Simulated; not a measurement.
**SrIr2: energy from the work of forces and stress**

```
CELL_PARAMETERS angstrom
0.00000 3.92450 3.92450
3.92450 0.00000 3.92450
3.92450 3.92450 0.00000
ATOMIC_POSITIONS crystal
Sr 0.50000 0.50000 0.50000
Sr 0.75000 0.75000 0.75000
Ir 0.12500 0.12500 0.12500
Ir 0.62500 0.12500 0.12500
Ir 0.12500 0.12500 0.62500
Ir 0.12500 0.62500 0.12500
```

All numbers below come from DFT PBEsol, scalar-relativistic, plane waves, PAW.

Plane waves to 420 eV, a k mesh through Γ of 8×8×8 on the computed 6-atom cell and Gaussian smearing (0.10 eV); no spin polarisation.

At the start the stress (GPa, compression positive, xx yy zz yz xz xy) is -11.15 -11.15 -11.15 0.00 0.00 0.00 and all forces are under 0.005 eV/Å. Each variant moves atoms by u and then strains the cell by ε, so an atom ends at (r + u)(1 + ε); shears are tensor components, each standing twice in ε. The starting volume is 120.89 Å³.

Variant 1: no strain, moves (Å) Ir6 (-0.104, 0.010, -0.108). There the stress is -10.43 -10.73 -10.41 -0.06 0.37 -0.05 GPa and the forces (eV/Å) are Sr1 (-0.04, -0.09, -0.05); Sr2 (-0.03, -0.13, -0.04); Ir3 (-0.25, -0.49, -0.25); Ir4 (-0.33, 0.35, 0.33); Ir5 (0.33, 0.34, -0.33); Ir6 (0.33, 0.02, 0.34).

Variant 2: strain (xx yy zz yz xz xy, %) -2.37 -2.37 3.63 0.00 0.00 -3.99, moves (Å) Sr1 (0.000, 0.000, -0.086); Sr2 (0.000, 0.000, 0.086); Ir3 (-0.107, 0.107, 0.000); Ir4 (-0.136, -0.136, 0.000); Ir5 (0.107, -0.107, 0.000); Ir6 (0.136, 0.136, 0.000). There the stress is -4.55 -4.55 -10.13 0.00 0.00 4.21 GPa and the forces (eV/Å) are Sr1 (0.00, 0.00, 0.64); Sr2 (0.00, 0.00, -0.64); Ir3 (-0.02, 0.02, 0.00); Ir4 (0.68, 0.68, 0.00); Ir5 (0.02, -0.02, 0.00); Ir6 (-0.68, -0.68, 0.00).

Variant 3: strain (xx yy zz yz xz xy, %) 1.39 1.39 1.39 0.00 0.00 0.00. There the stress is -15.22 -15.22 -15.22 0.00 0.00 0.00 GPa.

Variant 4: strain (xx yy zz yz xz xy, %) 3.86 3.86 3.86 0.00 0.00 0.00. There the stress is -20.28 -20.28 -20.28 0.00 0.00 0.00 GPa.

Q: Estimate each change of free energy from forces and stresses by the trapezoid rule along the path (r + tu)(1 + tε), t from 0 to 1, and compare with the computed change.

A: The derivative of the energy along the path is −F·u(1 + tε) for the atoms and −V σ(1 + tε)⁻¹ : ε for the cell, with F, σ and V taken at t (σ positive in compression; 1 eV/Å³ = 160.2 GPa). Averaging t = 0 and t = 1 gives, in meV per atom:
```tsv
variant	work on atoms	work on cell	sum	computed
1	5.8	0.0	5.8	5.1
2	37.5	21.6	59.1	41.1
3	0.0	70.1	70.1	70.5
4	0.0	240.8	240.8	247.5
```

The rule is exact for a quadratic energy surface and overshoots a term ct³ by c/2, so the difference between the last two columns measures the net anharmonic part along the path (terms of opposite sign can cancel, and the finite basis adds a little): 0 to 44 % here. The largest difference belongs to a path far outside the harmonic range.

Spin–orbit coupling is left out, which can shift energies with elements as heavy as these.

Cost: 5 timed runs behind this (PBEsol single point; inputs of 6 atoms) took 6.9 s to 1.8 min of wall time each (median 13 s), on one thread of Arm Neoverse V2 (where recorded). Some hosts were shared, and the program was a development build.
